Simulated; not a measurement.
Calculated Rb-85 NMR of the central transition for Rb2LiGaF6

Cell: a computed structure from the Materials Project (it need not be an observed phase), taken as it stands.

```cif
data_Rb2LiGaF6
_symmetry_space_group_name_H-M 'R-3m:H'
_symmetry_Int_Tables_number 166
_cell_length_a 5.9668
_cell_length_b 5.9668
_cell_length_c 29.0364
_cell_angle_alpha 90.000
_cell_angle_beta 90.000
_cell_angle_gamma 120.000
loop_
_atom_site_label
_atom_site_type_symbol
_atom_site_symmetry_multiplicity
_atom_site_Wyckoff_symbol
_atom_site_fract_x
_atom_site_fract_y
_atom_site_fract_z
Rb1 Rb 6 c 0.0000 0.0000 0.7171
Rb3 Rb 6 c 0.0000 0.0000 0.8724
Li Li 6 c 0.0000 0.0000 0.4041
Ga7 Ga 3 b 0.0000 0.0000 0.5000
Ga8 Ga 3 a 0.0000 0.0000 0.0000
F9 F 18 h 0.3562 0.1781 0.3713
F15 F 18 h 0.1473 0.2946 0.4594
```

One atom of each set is listed; the run and its k-mesh use a cell of 20 atoms with edges of 10.27, 10.27, 10.27 Å.

The numbers come from a DFT calculation (PBE, plane waves and PAW, scalar-relativistic, 420 eV cutoff, Γ-centred 5×5×5 k-points, Fermi–Dirac smearing 0.02 eV).

Rb-85 has I = 5/2 and Q = 276.0 mb (Pyykkö 2018); at 14.1 T its Larmor frequency is ν₀ = 58.2 MHz. Only the quadrupole interaction is simulated: positions count from each site's isotropic chemical shift, and J coupling is left out, as are shift anisotropy and dipolar coupling, which fast spinning averages.

Task: What does the Rb-85 spectrum (fast magic-angle spinning) show for each site?

Result: 

```csv
site,first shell,C_Q (MHz),η,P_Q (MHz),δ_QIS (ppm),breadth (kHz)
Rb1,12 F at 2.92–3.16 Å,5.74,0.00,5.74,-58.4,7.27
Rb3,12 F at 2.99–3.06 Å,4.11,0.00,4.11,-30.0,3.73
```

δ_QIS = −(ν_Q²/30ν₀²)[I(I+1) − 3/4](1 + η²/3) × 10⁶ ppm with ν_Q = 3|C_Q|/[2I(2I−1)]; it falls as 1/B₀² in ppm, and the breadth as 1/B₀ in kHz.

An axis of threefold or higher order runs through Rb1 and Rb3, so V_zz lies along it and η is zero.

Without spin–orbit coupling (the program notes it for Rb) the gradients can shift by some per cent, and by up to a factor of two, as the program warns.

Hardware: 1 thread of Arm Neoverse V1 (aarch64; 8 cores open to the job, memory cap 2.5 GiB, no GPU), a shared host with a load of 0.4 a core. Wall time 53 s, CPU time 53 s, peak memory 0.78 GiB.
